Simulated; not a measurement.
A (001) slab of YOF (R-3m (No. 166)), 12 planes, outer planes F (top) and F (bottom), with 12 atoms (Y4O4F4) in a surface cell of A = 12.334 Å², as cut from the bulk:

```
CELL_PARAMETERS angstrom
3.77392 0.00000 0.00000
-1.88696 3.26831 0.00000
0.00000 0.00000 26.17241
ATOMIC_POSITIONS crystal
F 0.00000 0.00000 0.28656
Y 0.33333 0.66667 0.32650
O 0.66667 0.33333 0.34769
O 0.33333 0.66667 0.41259
Y 0.66667 0.33333 0.43379
F 0.00000 0.00000 0.47373
F 0.66667 0.33333 0.52627
Y 0.00000 0.00000 0.56621
O 0.33333 0.66667 0.58741
O 0.00000 0.00000 0.65231
Y 0.33333 0.66667 0.67350
F 0.66667 0.33333 0.71344
```

Theory: DFT PBEsol, scalar-relativistic, plane waves, PAW. Cutoff 420 eV; k points 9×9×1 on the computed 12-atom cell (Γ-centred); Gaussian smearing, width 0.05 eV; no spin polarisation. The cell repeats along c with a dipole correction in the vacuum.

Against the same 12 atoms in the bulk, the slab as cut lies 0.661 eV higher and the relaxed slab 0.654 eV higher.

(1) Work out the surface energy before and after relaxation.

(2) What is the ideal work of this cut, per area?

## Answers

(1) The slab has two faces, so γ = (E_slab − N·E_bulk)/(2A), the mean of both. As cut: 0.661/(2 × 12.334) = 0.0268 eV/Å², and 1 eV/Å² = 16.02 J/m², so γ = 0.43 J/m². Relaxed: 0.654/(2 × 12.334) = 0.0265 eV/Å² = 0.42 J/m². Relaxation recovers 1.1 % of the cost of cutting.

(2) Griffith's ideal work is 2γ: 0.86 J/m² if the new faces stay rigid, 0.85 J/m² if they relax. Other cuts parallel to this plane can cost less. One thickness was run, 12 planes, so γ can still shift with it.

Separating the crystal between adjacent fluoride planes is cheap for an ionic solid, at 0.42 J/m² per relaxed face. The cut leaves the Y–O framework intact and divides the crystal into neutral F–Y–O–O–Y–F blocks with no net dipole along the normal, so no charge compensation is needed. It is not a van der Waals gap, however: in the given geometry each Y beside the cut loses one Y–F contact to the opposite block, while keeping its oxide neighbours and the fluorides of its own block. That modest loss of coordination, with fluoride still capping the cation, probably explains why relaxation recovers only 1.1 % of the cost. The two faces are related by inversion, so the mean surface energy is also that of each face. The low value fits easy basal cleavage but doesn't establish (001) as the dominant crystal facet, which would require the energies of other orientations.

Wall times, where recorded: PBEsol cell relaxation (6 atoms), 5.1 s on 4 threads of Arm Neoverse V1; PBEsol single point (12 atoms), 70 s on one thread of Intel Xeon at 2.5 GHz (Skylake/Cascade Lake); PBEsol relaxation (12 atoms), 2.7 min on one thread of Intel Xeon at 2.5 GHz (Skylake/Cascade Lake). Launch command of the longest: `dft run input.yaml --threads 1 --pin off --max-ram 2560MiB --backend cpu --events-out ev --progress --plain --runs-dir out`. This isn't a like-for-like benchmark. The hosts were shared with other jobs. The program was a development build.
